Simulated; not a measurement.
SnTe:

```
Te Sn
1.0
     3.90470    0.00000    0.00000
     0.00000    3.90470    0.00000
     0.00000    0.00000    3.90470
Te Sn
1 1
Direct
  0.50000 0.50000 0.50000
  0.00000 0.00000 0.00000
```

Measurements of this composition are mostly on another form, of space group No. 225.

- Program: an electronic-structure code
- Task: relaxation of cell and atoms
- Functional: RPBE
- Dispersion: D3(BJ)
- Potentials or basis: built-in PAW
- Cutoff: 420 eV (not typed: the program's choice for these potentials)
- k mesh: 7 × 7 × 7
- Occupations: fermi-dirac, width 0.05 eV
- Spin: no spin polarisation

At the start: volume 29.77 Å³/atom.

Task: How do energy, volume and symmetry change on relaxing?

Result: It ends after 6 steps and the volume is 20.91 Å³/atom (-29.7 %); space group Pm-3m (No. 221, to 0.05 Å).

Step by step:
| step | energy change (eV) | largest force (eV/Å) | volume (Å³) |
| --- | --- | --- | --- |
| 1 | 0.0000 | 0.0000 | 59.53 |
| 2 | -0.8717 | 0.0000 | 51.24 |
| 3 | -1.3886 | 0.0000 | 43.76 |
| 4 | -1.4117 | 0.0000 | 40.84 |
| 5 | -1.4207 | 0.0000 | 41.83 |
| 6 | -1.4177 | 0.0000 | 41.83 |

Final structure:
```xyz
2
Lattice="3.4712 0.0000 0.0000 0.0000 3.4712 0.0000 0.0000 0.0000 3.4712" Properties=species:S:1:pos:R:3 pbc="T T T"
Te    1.7356    1.7356    1.7356
Sn    0.0000    0.0000    0.0000
```

Caveat: the volume moved by over 15 %; the plane-wave basis is chosen anew once the cell has moved, so the energies of steps on either side of that aren't comparable; pairwise dispersion overbinds metals, which lowers pressure and volume; the PAW data sets come from PBE, with cores solved anew for the run's functional, which leaves a small shift of forces and pressure.

Time and hardware: the RPBE+D3(BJ) cell relaxation behind this (2 atoms in its input) needed 4.5 s of wall time on 2 threads of Arm Neoverse V2, with a peak memory of 0.33 GiB. The command was `dft run input.yaml --threads 2 --pin off --max-ram 5632MiB --backend cpu --events-out ev --progress --plain --runs-dir out`. The host was shared, so the time is rough. The program was a development build.
